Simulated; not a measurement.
## SnPd, vacancy hop by nudged elastic band

The input file (plane waves):

```yaml
crystal:
  lattice:
    - [6.38450531, 0.0, 0.0]
    - [0.0, 7.81115388, 0.0]
    - [0.0, 0.0, 6.19226188]
  atoms:
    - { symbol: Sn, position: [0.59197216, 0.12212855, 0.18690157] }
    - { symbol: Sn, position: [0.90596525, 0.12195444, 0.67744185] }
    - { symbol: Sn, position: [0.09528481, 0.37664226, 0.31745582] }
    - { symbol: Sn, position: [0.41075303, 0.37296557, 0.81687805] }
    - { symbol: Pd, position: [0.18608126, 0.12247178, -0.00011995] }
    - { symbol: Pd, position: [0.31405078, 0.12633524, 0.50261212] }
    - { symbol: Pd, position: [0.68304641, 0.37990915, 0.49106058] }
    - { symbol: Pd, position: [0.82155405, 0.37623446, 0.99170173] }
    - { symbol: Sn, position: [0.59330284, 0.62819573, 0.18101954] }
    - { symbol: Sn, position: [0.09275729, 0.87833455, 0.31882381] }
    - { symbol: Sn, position: [0.41114923, 0.87356204, 0.81807994] }
    - { symbol: Pd, position: [0.18046132, 0.62435314, 0.0071171] }
    - { symbol: Pd, position: [0.31808446, 0.62763064, 0.51087803] }
    - { symbol: Pd, position: [0.68461182, 0.8753972, 0.49380138] }
    - { symbol: Pd, position: [0.81892879, 0.87524787, 0.99358757] }
kpoints:
  mp_grid: { grid: [2, 2, 2] }
magnetization:
  spin_polarized: false
scf:
  occupations: { method: cold, width: 0.15 }
hamiltonian:
  pseudopotentials: { kind: paw }
  xc: pbe
basis:
  ecutwfc: 420
neb:
  images: 5
  relax_end_points: true
  climbing: true
  f_tol: 0.05
  max_iterations: 40
  order_check: false
  final_atoms:
    - { symbol: Sn, position: [0.59197216, 0.12212855, 0.18690157] }
    - { symbol: Sn, position: [0.90596525, 0.12195444, 0.67744185] }
    - { symbol: Sn, position: [0.09528481, 0.37664226, 0.31745582] }
    - { symbol: Sn, position: [0.41075303, 0.37296557, 0.81687805] }
    - { symbol: Pd, position: [0.18608126, 0.12247178, -0.00011995] }
    - { symbol: Pd, position: [0.31405078, 0.12633524, 0.50261212] }
    - { symbol: Pd, position: [0.68304641, 0.37990915, 0.49106058] }
    - { symbol: Pd, position: [0.82155405, 0.37623446, 0.99170173] }
    - { symbol: Sn, position: [0.59330284, 0.62819573, 0.18101954] }
    - { symbol: Sn, position: [0.09275729, 0.87833455, 0.31882381] }
    - { symbol: Sn, position: [0.90561019, 0.62044497, 0.68428112] }
    - { symbol: Pd, position: [0.18046132, 0.62435314, 0.0071171] }
    - { symbol: Pd, position: [0.31808446, 0.62763064, 0.51087803] }
    - { symbol: Pd, position: [0.68461182, 0.8753972, 0.49380138] }
    - { symbol: Pd, position: [0.81892879, 0.87524787, 0.99358757] }
```

Launch command:

```bash
dft run input.yaml --threads 4 --pin off --max-ram 8192MiB --backend cpu --events-out ev --progress --plain --runs-dir out
```

Origin of the cell: a database entry, scaled a little.

The cell is 1×2×1 cells of SnPd with one Sn taken out; atom 11 (Sn) hops into the empty site, 3.82 Å away before the end points are relaxed. All atoms were shaken by about 0.02 Å first.

Output (shortened):

```
Warning: neb: disabling space-group detection — the band's intermediate images generally break the endpoint symmetry, so no spatial operation reduces the k-mesh or symmetrises the density, ex […]
Pseudopotentials: kind: paw
Pseudopotential: Sn, paw, valence charge 14, recommended cutoff 420 eV (normal), Sn.paw
Pseudopotential: Pd, paw, valence charge 18, recommended cutoff 420 eV (normal), Pd.paw
Functional definition: PBE
  exchange = pbe_x(kappa = kappa, mu = beta*pi^2/3)
  correlation = pbe_c(beta = beta)
parallel-image band execution: 4 concurrent image workers
NEB image 0
Crystal: 15 atoms, lattice volume = 308.810 Å³
Basis set: ecut = 420 eV, 6027 PW (Γ), exchange–correlation on 90×108×90 points (8 copies of the dense FFT grid, shifted against one another)
Bands: 146, of which v1, the nominal top of the filled ones, is band 121 counted from 1 (120 counted from 0)
[… 6 lines left out …]
Initial density: superposition of atomic densities (neutral atoms: chi_scale 0, normalization atom), corrected by the library's trained network
Functional: x = pbe(κ = 0.804, μ = 0.219515), c = pbe(β = 0.066725)
SCF iter   1: F=—  HF=-97958.511946 eV  Δρ=4.79e-3  dr2=1.91e-1  defer=30
SCF iter   2: F=—  HF=-97958.493739 eV  S|Δr|=    0.00e0  Δρ=2.66e-3  dr2=2.43e-2  defer=31
SCF iter   3: F=—  HF=-97958.489390 eV  S|Δr|=    0.00e0  Δρ=1.13e-3  dr2=9.10e-3  defer=31
[… 3 lines left out …]
SCF iter   7: F=—  HF=-97958.487665 eV  S|Δr|=    0.00e0  Δρ=1.93e-5  dr2=1.60e-6  defer=31
SCF iter   8: F=—  HF=-97958.487665 eV  S|Δr|=    0.00e0  Δρ=5.96e-6  dr2=1.51e-7  defer=31
SCF iter   9: F=-97958.487665 eV  HF=-97958.487665 eV  S|Δr|=    0.00e0  Δρ=2.16e-6  dr2=1.96e-8
NEB iter   1: max|band force component| = 1.919e1 eV/Å  barrier→ = 7.8450 eV  barrier← = 7.8450 eV  Δτ_max = 0.2000 Å  (64 SCF iters)
NEB iter   2: max|band force component| = 5.861e0 eV/Å  barrier→ = 2.9141 eV  barrier← = 2.9141 eV  Δτ_max = 0.1998 Å  (44 SCF iters)
NEB iter   3: max|band force component| = 3.229e0 eV/Å  barrier→ = 1.8106 eV  barrier← = 1.8107 eV  Δτ_max = 0.1944 Å  (45 SCF iters)
NEB iter   4: max|band force component| = 1.120e0 eV/Å  barrier→ = 1.2899 eV  barrier← = 1.2900 eV  Δτ_max = 0.1277 Å  (42 SCF iters)
NEB iter   5: max|band force component| = 5.540e-1 eV/Å  barrier→ = 1.1743 eV  barrier← = 1.1743 eV  Δτ_max = 0.1988 Å  (41 SCF iters)
NEB iter   6: max|band force component| = 3.949e-1 eV/Å  barrier→ = 1.1190 eV  barrier← = 1.1191 eV  CI = image 3  Δτ_max = 0.1995 Å  (43 SCF iters)
NEB iter   7: max|band force component| = 2.072e-1 eV/Å  barrier→ = 1.1225 eV  barrier← = 1.1225 eV  CI = image 3  Δτ_max = 0.0810 Å  (39 SCF iters)
NEB iter   8: max|band force component| = 1.070e-1 eV/Å  barrier→ = 1.1185 eV  barrier← = 1.1185 eV  CI = image 3  Δτ_max = 0.0432 Å  (37 SCF iters)
NEB iter   9: max|band force component| = 4.763e-2 eV/Å  barrier→ = 1.1119 eV  barrier← = 1.1119 eV  CI = image 3  Δτ_max = 0.0369 Å  (36 SCF iters)
NEB iter  10: max|band force component| = 8.253e-2 eV/Å  barrier→ = 1.1101 eV  barrier← = 1.1101 eV  CI = image 3  Δτ_max = 0.0313 Å  (8 SCF iters)
NEB iter  11: max|band force component| = 3.443e-2 eV/Å  barrier→ = 1.1096 eV  barrier← = 1.1096 eV  CI = image 3  Δτ_max = 0.0000 Å  (34 SCF iters)
--- NEB band (7 images, 11 band iterations, 433 SCF iterations, 85 more in tests of the images' electronic states and relaxations of end points) ---
  forward barrier  = 1.109559 eV
  backward barrier = 1.109586 eV
  lagrangian_above_aufbau_ev (what the smearing adds, to first order; not taken off the barriers): saddle image +0.001620 eV, end points +0.005065 and +0.005207 eV
  climbing image's point = of an order that was not read
  energies are F+E_penalty+E_count in eV, relative to image 0
  image     s (Å)  Δ vs image 0  max|band force component| (eV/Å)
      0    0.0000      0.000000                                 —
      1    0.9143      0.210556                          1.323e-2
      2    1.8284      0.808526                          1.783e-2
  *   3    2.7425      1.109559                          2.300e-2
      4    3.5338      0.875179                          3.443e-2
      5    4.3253      0.325199                          9.831e-3
      6    5.1166     -0.000027                                 —
```

The converged band:

```csv
image,path over all atoms (Å),ΔF (eV),Sn x,y,z (Å)
0,0.00,0.000,2.61,6.78,5.04
1,0.91,0.211,2.81,6.56,4.90
2,1.83,0.809,3.32,5.95,4.82
3,2.74,1.110,3.95,5.40,4.62
4,3.53,0.875,4.53,5.16,4.40
5,4.33,0.325,5.24,5.03,4.27
6,5.12,0.000,5.80,4.94,4.24
```

Relaxed start, forces in eV/Å:

```xyz
15
Lattice="6.385 0.000 0.000 0.000 7.811 0.000 0.000 0.000 6.192" Properties=species:S:1:pos:R:3:forces:R:3 pbc="T T T" image=0
Sn    3.749    0.980    1.096   -0.002    0.000   -0.001
Sn    5.796    0.980    4.250    0.004    0.000    0.000
Sn    0.536    3.061    2.042    0.000   -0.001    0.001
Sn    2.608    2.993    5.037   -0.004   -0.003   -0.002
Pd    1.197    0.979    0.096   -0.003    0.000    0.001
Pd    1.978    0.980    3.166   -0.003    0.000   -0.003
Pd    4.343    2.856    2.974    0.003    0.000    0.000
Pd    5.244    2.899    6.111    0.006    0.002    0.002
Sn    3.903    4.885    1.135    0.003    0.000    0.006
Sn    0.536    6.709    2.042    0.000    0.001    0.001
Sn    2.609    6.778    5.037   -0.005    0.003   -0.002
Pd    1.130    4.886    0.036   -0.004    0.000   -0.003
Pd    2.165    4.885    3.140   -0.002    0.000    0.000
Pd    4.343    6.914    2.974    0.003    0.000    0.000
Pd    5.244    6.872    6.112    0.006   -0.002    0.002
```

Highest image (3), forces in eV/Å:

```xyz
15
Lattice="6.385 0.000 0.000 0.000 7.811 0.000 0.000 0.000 6.192" Properties=species:S:1:pos:R:3:forces:R:3 pbc="T T T" image=3
Sn    3.872    1.100    0.933   -0.005    0.005   -0.006
Sn    5.919    1.041    4.438   -0.001   -0.005    0.007
Sn    0.479    2.923    1.683    0.001    0.001    0.000
Sn    2.418    2.751    5.068   -0.003   -0.007    0.010
Pd    1.295    0.709    0.198    0.003   -0.006   -0.007
Pd    1.971    1.130    3.008    0.003    0.000    0.002
Pd    4.436    2.813    3.026   -0.002   -0.003    0.001
Pd    5.115    3.291    5.916   -0.003    0.004    0.003
Sn    3.784    5.051    1.416    0.001    0.003    0.005
Sn    0.695    6.727    2.170   -0.003   -0.003   -0.005
Sn    3.951    5.398    4.615    0.012    0.019   -0.023
Pd    1.354    5.006    0.010   -0.002   -0.001    0.001
Pd    1.839    4.597    3.196    0.008    0.001   -0.005
Pd    4.444    7.293    2.915   -0.008   -0.014    0.011
Pd    5.387    6.840    6.242   -0.002    0.007    0.005
```

Relaxed end, forces in eV/Å:

```xyz
15
Lattice="6.385 0.000 0.000 0.000 7.811 0.000 0.000 0.000 6.192" Properties=species:S:1:pos:R:3:forces:R:3 pbc="T T T" image=6
Sn    3.726    0.848    1.046    0.000    0.001    0.000
Sn    5.798    0.918    4.243    0.000    0.000    0.000
Sn    0.555    2.931    1.993   -0.002    0.000    0.002
Sn    2.602    2.931    5.031    0.001    0.000   -0.001
Pd    1.148    1.056    0.113    0.001   -0.001    0.000
Pd    2.051    1.011    3.169    0.000    0.000    0.000
Pd    4.386    2.931    2.991    0.001    0.000    0.000
Pd    5.168    2.931    6.116   -0.001    0.000   -0.001
Sn    3.726    5.013    1.046    0.000   -0.001    0.000
Sn    0.709    6.836    1.952   -0.001    0.000    0.000
Sn    5.798    4.944    4.243    0.000    0.000    0.000
Pd    1.148    4.806    0.113    0.001    0.001    0.000
Pd    2.051    4.851    3.169    0.000    0.000    0.000
Pd    4.319    6.836    3.054    0.000    0.000    0.001
Pd    5.355    6.836    6.140    0.000    0.000   -0.001
```

Barrier of this path: 1.11 eV forwards, 1.11 eV backwards, after 11 band iterations.

Caveats: the k mesh is coarse if the cell is a metal; a small cell with a neutral vacancy and no spin, whose shape can make like sites unlike; the cell is held at a rescaled volume, and strain moves barriers; the hop was drawn among near neighbours and need not be the easiest path; few images and a loose tolerance, and neither the top nor the ends were tested for their order.

The run took 9.8 min on 4 threads of Arm Neoverse V1 (shared host), peak memory 2.3 GiB, from the program's own first density.
